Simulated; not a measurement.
Input for the program (plane-wave DFT, PAW):

```yaml
crystal:
  lattice:
    - [2.153413929, 1.2432741116, 3.5737475825]
    - [-2.153413929, 1.2432741116, 3.5737475825]
    - [0.0, -2.4865482231, 3.5737475825]
  atoms:
    - { symbol: Sn, position: [0.0, 0.0, 0.0] }
    - { symbol: Sb, position: [0.5, 0.5, 0.5] }
basis:
  ecutwfc: 420
kpoints:
  mp_grid: { grid: [12, 12, 12] }
hamiltonian:
  xc: pbe
scf:
  occupations: { method: gaussian, width: 0.1 }
output:
  forces: true
  stress: true
  eigenvalues: true
  write_density: true
  write_potential: true
  elf: true
  volumetric_format: npy
relax:
  adjacent_minimum: "off"
  f_tol: 0.005
  max_steps: 80
  cell: { stress_tol: 0.05 }
```

Launched with
```bash
dft run input.yaml --threads 2 --pin off --max-ram 5120MiB --backend cpu --events-out ev --progress --plain --runs-dir out
```

Level of theory: DFT PBE, scalar-relativistic, plane waves, PAW.

Part of what the program printed, abridged:

```
Pseudopotentials: kind: paw
Pseudopotential: Sn, paw, valence charge 14, recommended cutoff 420 eV (normal)
Pseudopotential: Sb, paw, valence charge 15, recommended cutoff 420 eV (normal)
Functional definition: PBE
Crystal: 2 atoms, lattice volume = 57.408 Å³
Basis set: ecut = 420 eV, 1115 PW (Γ), exchange–correlation on 60×60×60 points (8 copies of the dense FFT grid, shifted against one another)
Bands: 19, of which v1, the nominal top of the filled ones, is band 15 counted from 1 (14 counted from 0)
Symmetry: 12 space group operations
Space group: R-3m (ITA 166), of the structure as read, at distance tolerance 3.9e-5 Å
k-points: 189 of 1728
Initial density: superposition of atomic densities (neutral atoms: chi_scale 0, normalization atom), corrected by the library's trained network
Initial wavefunctions: pseudopotential atomic-orbital guess
Functional: x = pbe(κ = 0.804, μ = 0.21951497), c = pbe(β = 0.06672455)
SCF iter   1: F=—  HF=-12508.685639 eV  |F-HF|=—  |Δ(HF+E_count)|=         —  Δρ=9.62e-4  dr2=5.68e-4  ethr=1.77e-3  ⟨swp⟩=6.0  Hψ=18216  notcnv=0
SCF iter   2: F=—  HF=-12508.684391 eV  |F-HF|=—  |Δ(HF+E_count)|=   1.25e-3  Δρ=5.93e-4  dr2=2.69e-4  ethr=1.96e-6  ⟨swp⟩=2.1  Hψ=7859  notcnv=0
SCF iter   3: F=—  HF=-12508.684359 eV  |F-HF|=—  |Δ(HF+E_count)|=   3.20e-5  Δρ=3.42e-4  dr2=9.48e-5  ethr=9.28e-7  ⟨swp⟩=2.0  Hψ=6289  notcnv=0
SCF iter   4: F=—  HF=-12508.684361 eV  |F-HF|=—  |Δ(HF+E_count)|=   2.55e-6  Δρ=1.41e-4  dr2=2.19e-5  ethr=3.27e-7  ⟨swp⟩=1.0  Hψ=3545  notcnv=0
SCF iter   5: F=—  HF=-12508.684360 eV  |F-HF|=—  |Δ(HF+E_count)|=   1.52e-6  Δρ=4.49e-5  dr2=1.24e-6  ethr=7.57e-8  ⟨swp⟩=2.0  Hψ=5343  notcnv=0
SCF iter   6: F=—  HF=-12508.684360 eV  |F-HF|=—  |Δ(HF+E_count)|=   3.59e-7  Δρ=1.31e-5  dr2=1.04e-7  ethr=4.26e-9  ⟨swp⟩=3.0  Hψ=5500  notcnv=0
SCF iter   7: F=-12508.684360 eV  HF=-12508.684360 eV  |F-HF|=5.74e-9  |Δ(HF+E_count)|=   1.26e-7  Δρ=2.45e-6  dr2=3.32e-9  ethr=3.45e-10  ⟨swp⟩=10.1  Hψ=24212  notcnv=0
SCF 1 converged in 7 iterations: F = -12508.684360 eV  dr2 = 3.32e-9
relax step   1: F+E_penalty+E_count = -12508.68436041 eV  Δ(F+E_penalty+E_count) = +0.000e0 eV  max|allowed force component| = 3.366e-29 eV/Å  Δτ_max = 0.0000 Å  P = +1.743 GPa  Ω = 57.408 Å³  (7 SCF iters, dr2 threshold 1.00e-7 eV, accepted)
Crystal: 2 atoms, lattice volume = 60.295 Å³
Basis set: ecut = 420 eV, 1231 PW (Γ), exchange–correlation on 60×60×60 points (8 copies of the dense FFT grid, shifted against one another)
Initial density: handed on by an earlier stage of this run
Initial wavefunctions: those handed on with the density
SCF iter   1: F=—  HF=-12508.690958 eV  |F-HF|=—  |Δ(HF+E_count)|=         —  Δρ=9.98e-4  dr2=5.27e-4  ethr=1.92e-6  ⟨swp⟩=2.5  Hψ=25058  notcnv=0
SCF iter   2: F=—  HF=-12508.691075 eV  |F-HF|=—  |Δ(HF+E_count)|=   1.17e-4  Δρ=6.85e-4  dr2=2.84e-4  ethr=1.82e-6  ⟨swp⟩=1.0  Hψ=3591  notcnv=0
SCF iter   3: F=—  HF=-12508.691196 eV  |F-HF|=—  |Δ(HF+E_count)|=   1.21e-4  Δρ=1.35e-4  dr2=1.79e-5  ethr=9.78e-7  ⟨swp⟩=1.7  Hψ=3808  notcnv=0
SCF iter   4: F=—  HF=-12508.691208 eV  |F-HF|=—  |Δ(HF+E_count)|=   1.12e-5  Δρ=3.83e-5  dr2=1.32e-6  ethr=6.16e-8  ⟨swp⟩=2.0  Hψ=4434  notcnv=0
SCF iter   5: F=-12508.691208 eV  HF=-12508.691208 eV  |F-HF|=8.19e-8  |Δ(HF+E_count)|=   7.38e-7  Δρ=1.13e-5  dr2=6.59e-8  ethr=6.90e-10  ⟨swp⟩=10.9  Hψ=28202  notcnv=0
SCF 2 converged in 5 iterations: F = -12508.691208 eV  dr2 = 6.59e-8
relax step   2: F+E_penalty+E_count = -12508.69120835 eV  Δ(F+E_penalty+E_count) = -6.848e-3 eV  max|allowed force component| = 8.415e-30 eV/Å  Δτ_max = 0.0000 Å  P = -0.851 GPa  Ω = 60.295 Å³  energy of the carried Pulay correction = -6.081e-4 eV  (5 SCF iters, dr2 threshold 2.00e-7 eV, accepted)
Crystal: 2 atoms, lattice volume = 59.331 Å³
Basis set: ecut = 420 eV, 1175 PW (Γ), exchange–correlation on 60×60×60 points (8 copies of the dense FFT grid, shifted against one another)
SCF iter   1: F=—  HF=-12508.694260 eV  |F-HF|=—  |Δ(HF+E_count)|=         —  Δρ=3.33e-4  dr2=5.49e-5  ethr=2.24e-7  ⟨swp⟩=2.6  Hψ=24132  notcnv=0
SCF iter   2: F=—  HF=-12508.694271 eV  |F-HF|=—  |Δ(HF+E_count)|=   1.14e-5  Δρ=2.26e-4  dr2=2.89e-5  ethr=1.89e-7  ⟨swp⟩=1.0  Hψ=3591  notcnv=0
SCF iter   3: F=—  HF=-12508.694281 eV  |F-HF|=—  |Δ(HF+E_count)|=   1.02e-5  Δρ=4.26e-5  dr2=1.83e-6  ethr=9.95e-8  ⟨swp⟩=1.3  Hψ=3660  notcnv=0
SCF iter   4: F=-12508.694282 eV  HF=-12508.694282 eV  |F-HF|=6.02e-8  |Δ(HF+E_count)|=   1.13e-6  Δρ=1.13e-5  dr2=1.07e-7  ethr=6.90e-10  ⟨swp⟩=7.4  Hψ=23515  notcnv=0
SCF 3 converged in 4 iterations: F = -12508.694282 eV  dr2 = 1.07e-7
relax step   3: F+E_penalty+E_count = -12508.69428227 eV  Δ(F+E_penalty+E_count) = -3.074e-3 eV  max|allowed force component| = 4.418e-29 eV/Å  Δτ_max = 0.0000 Å  P = -0.067 GPa  Ω = 59.331 Å³  energy of the carried Pulay correction = -4.081e-4 eV  (4 SCF iters, dr2 threshold 2.00e-7 eV, accepted)
Crystal: 2 atoms, lattice volume = 59.243 Å³
Basis set: ecut = 420 eV, 1169 PW (Γ), exchange–correlation on 60×60×60 points (8 copies of the dense FFT grid, shifted against one another)
SCF iter   1: F=—  HF=-12508.694370 eV  |F-HF|=—  |Δ(HF+E_count)|=         —  Δρ=5.44e-5  dr2=1.84e-6  ethr=2.16e-8  ⟨swp⟩=3.0  Hψ=23688  notcnv=0
SCF iter   2: F=—  HF=-12508.694371 eV  |F-HF|=—  |Δ(HF+E_count)|=   9.08e-7  Δρ=3.72e-5  dr2=9.77e-7  ethr=6.35e-9  ⟨swp⟩=1.0  Hψ=3591  notcnv=0
SCF iter   3: F=-12508.694372 eV  HF=-12508.694372 eV  |F-HF|=1.83e-8  |Δ(HF+E_count)|=   3.49e-7  Δρ=6.40e-6  dr2=3.29e-8  ethr=1.76e-10  ⟨swp⟩=7.3  Hψ=23129  notcnv=0
SCF 4 converged in 3 iterations: F = -12508.694372 eV  dr2 = 3.29e-8
relax step   4: F+E_penalty+E_count = -12508.69437170 eV  Δ(F+E_penalty+E_count) = -8.944e-5 eV  max|allowed force component| = 3.340e-29 eV/Å  Δτ_max = 0.0000 Å  P = +0.008 GPa  Ω = 59.243 Å³  energy of the carried Pulay correction = -3.896e-4 eV  (3 SCF iters, dr2 threshold 5.10e-8 eV, accepted)
Initial wavefunctions: pseudopotential atomic-orbital guess (no wavefunctions were taken with the density)
SCF iter   1: F=—  HF=-12508.694752 eV  |F-HF|=—  |Δ(HF+E_count)|=         —  Δρ=3.37e-5  dr2=1.39e-7  ethr=2.92e-7  ⟨swp⟩=2.9  Hψ=26980  notcnv=0
SCF iter   2: F=—  HF=-12508.694752 eV  |F-HF|=—  |Δ(HF+E_count)|=   4.83e-7  Δρ=1.66e-5  dr2=4.57e-8  ethr=4.79e-10  ⟨swp⟩=2.1  Hψ=6200  notcnv=0
SCF iter   3: F=—  HF=-12508.694753 eV  |F-HF|=—  |Δ(HF+E_count)|=   7.28e-8  Δρ=4.90e-6  dr2=1.03e-8  ethr=1.58e-10  ⟨swp⟩=2.0  Hψ=4437  notcnv=0
SCF iter   4: F=—  HF=-12508.694753 eV  |F-HF|=—  |Δ(HF+E_count)|=   7.64e-9  Δρ=1.29e-6  dr2=1.16e-9  ethr=3.55e-11  ⟨swp⟩=2.0  Hψ=4446  notcnv=0
SCF iter   5: F=—  HF=-12508.694753 eV  |F-HF|=—  |Δ(HF+E_count)|=  9.13e-10  Δρ=2.58e-7  dr2=4.89e-11  ethr=4.00e-12  ⟨swp⟩=2.2  Hψ=4781  notcnv=0
SCF iter   6: F=-12508.694753 eV  HF=-12508.694753 eV  |F-HF|=3.64e-12  |Δ(HF+E_count)|=  7.28e-12  Δρ=8.71e-8  dr2=3.29e-12  ethr=1.00e-12  ⟨swp⟩=6.2  Hψ=15661  notcnv=0
SCF 5 converged in 6 iterations: F = -12508.694753 eV  dr2 = 3.29e-12
SCF converged after 6 iterations
Free energy (F): -12508.694753 eV
Harris-Foulkes:  -12508.694753 eV  (|F-HF|=3.64e-12)
Internal energy: -12508.688530 eV  (E = F + TS)
E sigma→0 (E₀):  -12508.691641 eV
Entropy (-TS):   -0.006222 eV (-3.111 meV/atom)
Fermi energy:    9.680843 eV
--- Per-component energies (eV) ---
  E_band       = -264.334317
  E_kinetic    = 392.770724
  E_local      = -2496.191593  (includes V_loc(G=0)·N_el)
  E_nonlocal   = 330.014487
  E_hartree    = 1275.446973
  E_xc         = -520.641459
  E_vxc        = -191.819050  (∫ρ·V_xc dr)
  E_paw        = -8711.818667  (= ΣΔE_a)
  E_vpaw       = -850.002899  (= ΣTr[D̂ρ^β])
  E_aug_tail   = -0.000002  (compensation charges beyond the density's cutoff)
  E_ewald      = -2778.268993
  E_smearing   = -0.006222  (= −TS)
--- Forces (eV/Å), atoms counted from 1 ---
  atom   1  Sn     0.00000000     0.00000000     0.00000000
  atom   2  Sb     0.00000000     0.00000000     0.00000000
--- Stress (GPa, compression-positive) ---
        0.025241       0.000000       0.000000
        0.000000       0.025241       0.000000
        0.000000       0.000000      -0.034220
  P = ⅓ Tr σ = 0.0054 GPa (0.054 kbar)
--- Band table (eV; the first three rows and the last of 189) ---
  k-point 0: bands = ["-19.0977", "-19.0977", "-19.0878", "-19.0876", "-19.0876", "-11.7842", "-11.7842", "-11.7761", "-11.7761", "-11.7759", "-1.8578", "7.0587", "8.8787", "8.9126", "8.9126", "14.1316", "14.1316", "14.1431", "15.0714"]
  k-point 1: bands = ["-19.0976", "-19.0976", "-19.0876", "-19.0875", "-19.0874", "-11.7849", "-11.7849", "-11.7760", "-11.7757", "-11.7755", "-1.7818", "6.4943", "8.8931", "8.9226", "9.3121", "13.7372", "13.7440", "13.8311", "14.9841"]
  k-point 2: bands = ["-19.0972", "-19.0972", "-19.0873", "-19.0870", "-19.0868", "-11.7869", "-11.7868", "-11.7758", "-11.7744", "-11.7742", "-1.5550", "5.4288", "8.9340", "8.9609", "9.8920", "12.9434", "12.9457", "13.1947", "15.0383"]
  k-point 188: bands = ["-19.0958", "-19.0958", "-19.0864", "-19.0845", "-19.0845", "-11.7956", "-11.7956", "-11.7749", "-11.7685", "-11.7685", "0.2488", "1.7222", "9.5161", "9.5161", "10.5945", "10.5945", "10.8988", "11.2023", "18.8970"]
--- Relaxed structure (4 steps of the walk, 4 accepted, 1 SCFs on fresh bases) ---
  F+E_penalty+E_count = -12508.69475252 eV   max|allowed force component| = 2.632e-30 eV/Å   (the final SCF, on the basis selected at the relaxed cell)
  cell:  # Å, volume = 59.2434 Å³
    - [2.18573582, 1.26193516, 3.57975986]
    - [-2.18573582, 1.26193516, 3.57975986]
    - [0.0, -2.52387033, 3.57975986]
  atoms:
    - { symbol: Sn, position: [0.0, 0.0, 0.0] }
    - { symbol: Sb, position: [0.49999999, 0.49999999, 0.5] }
```

The relaxation met its thresholds.

The run took 23 s on 2 threads of Arm Neoverse V2 (shared host), peak memory 0.49 GiB.